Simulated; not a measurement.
Input and command of a calculation (plane waves; scalar-relativistic PAW potentials unless the input names others):

```yaml
crystal:
  lattice:
    - [1.6051187225, 0.0, -4.2720903381]
    - [0.0, 4.1105485099, 0.0]
    - [10.1447341905, 1.644219404, 4.2615005583]
  atoms:
    - { symbol: In, position: [0.856748731, -0.1543210633, 0.3858026583] }
    - { symbol: In, position: [0.356748731, 0.1456789367, 0.8858026583] }
    - { symbol: In, position: [0.143251269, -0.2456789367, 0.6141973417] }
    - { symbol: In, position: [0.643251269, 0.4543210633, 0.1141973417] }
    - { symbol: Se, position: [0.0172344494, -0.0618884878, 0.1547212196] }
    - { symbol: Se, position: [0.5172344494, 0.2381115122, 0.6547212196] }
    - { symbol: Se, position: [0.9827655506, -0.3381115122, 0.8452787804] }
    - { symbol: Se, position: [0.4827655506, 0.3618884878, 0.3452787804] }
basis:
  ecutwfc: 420
kpoints:
  mp_grid: { grid: [6, 7, 3] }
hamiltonian:
  xc: pbesol
scf:
  occupations: { method: methfessel_paxton, width: 2.0 }
  max_iter: 75
output:
  forces: true
  eigenvalues: true
  stress: true
```

```bash
dft run input.yaml --threads 2 --pin off --max-ram 5120MiB --backend cpu --events-out ev --progress --plain --runs-dir out
```

Abridged log:
```
Basis set: ecut = 420 eV, 4035 PW (Γ), exchange–correlation on 64×60×150 points (8 copies of the dense FFT grid, shifted against one another)
Bands: 94, of which v1, the nominal top of the filled ones, is band 58 counted from 1 (57 counted from 0)
Symmetry: 2 space group operations
k-points: 64 of 126
SCF iter   1: F=—  HF=-43800.923818 eV  |F-HF|=—  |Δ(HF+E_count)|=         —  Δρ=4.70e-3  dr2=7.07e-2  ethr=1.77e-3  ⟨swp⟩=10.8  Hψ=32915  notcnv=0
SCF iter   2: F=—  HF=-43800.910623 eV  |F-HF|=—  |Δ(HF+E_count)|=   1.32e-2  S|Δr|=    0.00e0  Δρ=2.39e-3  dr2=2.31e-2  ethr=6.10e-5  ⟨swp⟩=1.0  Hψ=6976  notcnv=0
SCF iter   3: F=—  HF=-43800.906450 eV  |F-HF|=—  |Δ(HF+E_count)|=   4.17e-3  S|Δr|=    0.00e0  Δρ=6.73e-4  dr2=4.70e-3  ethr=1.99e-5  ⟨swp⟩=1.0  Hψ=5636  notcnv=0
SCF iter   4: F=—  HF=-43800.905957 eV  |F-HF|=—  |Δ(HF+E_count)|=   4.93e-4  S|Δr|=    0.00e0  Δρ=3.59e-4  dr2=1.59e-3  ethr=4.05e-6  ⟨swp⟩=1.9  Hψ=8828  notcnv=0
SCF iter   5: F=—  HF=-43800.905821 eV  |F-HF|=—  |Δ(HF+E_count)|=   1.36e-4  S|Δr|=    0.00e0  Δρ=1.14e-4  dr2=2.44e-4  ethr=1.37e-6  ⟨swp⟩=1.0  Hψ=5636  notcnv=0
SCF iter   6: F=—  HF=-43800.905798 eV  |F-HF|=—  |Δ(HF+E_count)|=   2.30e-5  S|Δr|=    0.00e0  Δρ=5.10e-5  dr2=2.08e-5  ethr=2.10e-7  ⟨swp⟩=1.0  Hψ=5636  notcnv=0
SCF iter   7: F=—  HF=-43800.905806 eV  |F-HF|=—  |Δ(HF+E_count)|=   7.85e-6  S|Δr|=    0.00e0  Δρ=1.98e-5  dr2=2.56e-6  ethr=1.79e-8  ⟨swp⟩=2.0  Hψ=8952  notcnv=0
SCF iter   8: F=—  HF=-43800.905805 eV  |F-HF|=—  |Δ(HF+E_count)|=   4.69e-7  S|Δr|=    0.00e0  Δρ=1.01e-5  dr2=3.82e-7  ethr=2.21e-9  ⟨swp⟩=2.0  Hψ=9326  notcnv=0
SCF iter   9: F=-43800.905805 eV  HF=-43800.905805 eV  |F-HF|=1.14e-8  |Δ(HF+E_count)|=   8.53e-8  S|Δr|=    0.00e0  Δρ=3.40e-6  dr2=4.79e-8  ethr=8.62e-11  ⟨swp⟩=10.4  Hψ=27186  notcnv=0
SCF 1 converged in 9 iterations: F = -43800.905805 eV  dr2 = 4.79e-8
SCF converged after 9 iterations
Stability not checked: this state was not tested for a lower state beside it, because cold or Methfessel-Paxton smearing, or corrected tetrahedra, fill the levels in a way that the test cannot read (fill_not_monotonic; see scf.lower_state_search)
Free energy (F): -43800.905805 eV
Harris-Foulkes:  -43800.905805 eV  (|F-HF|=1.14e-8)
Internal energy: -43802.204403 eV  (E = F + TS)
E sigma→0 (E₀):  -43801.230455 eV
Entropy (-TS):   1.298598 eV (162.325 meV/atom)
Fermi energy:    8.838555 eV
Step filling:    the computed levels leave a gap of 0.1053 eV = 0.1 smearing widths at the electron count; against every level under it full and every level over it empty, smearing changes F+E_penalty+E_count by +584.437 meV and its σ→0 estimate by +259.787 meV
--- Forces (eV/Å), atoms counted from 1 ---
  atom   1  In    -0.17023116     0.00295422     0.04463860
  atom   2  In     0.59485392     0.10016354     0.01316922
  atom   3  In     0.17023116    -0.00295422    -0.04463860
  atom   4  In    -0.59485392    -0.10016354    -0.01316922
  atom   5  Se     0.06240260    -0.09287977    -0.30837666
  atom   6  Se    -0.32931870     0.01317100    -0.19246916
  atom   7  Se    -0.06240260     0.09287977     0.30837666
  atom   8  Se     0.32931870    -0.01317100     0.19246916
--- Stress (GPa, compression-positive) ---
        0.615438      -0.545444       0.498060
       -0.545444      -0.587554       0.072023
        0.498060       0.072023       0.013191
  P = ⅓ Tr σ = 0.0137 GPa (0.137 kbar)
```

Problem. What is wrong with this input?

Solution. The fault is a smearing of electronvolts (scf.occupations: {"method": "gaussian", "width": 0.05} → {"method": "methfessel_paxton", "width": 2.0}, the first being the value of the sound run). Setting it back cures it. The run converged all the same, with an energy at zero smearing 31.67 meV/atom above the reference's, pressure 0.01 GPa, largest force 0.603 eV/Å, no gap on the mesh, so convergence alone doesn't show that an input is right. A reference run from the same start on usual settings converged with pressure 0.08 GPa, largest force 0.804 eV/Å, no gap on the mesh.

It took 41 s on 2 threads of Arm Neoverse V1 (shared host), peak memory 1.1 GiB.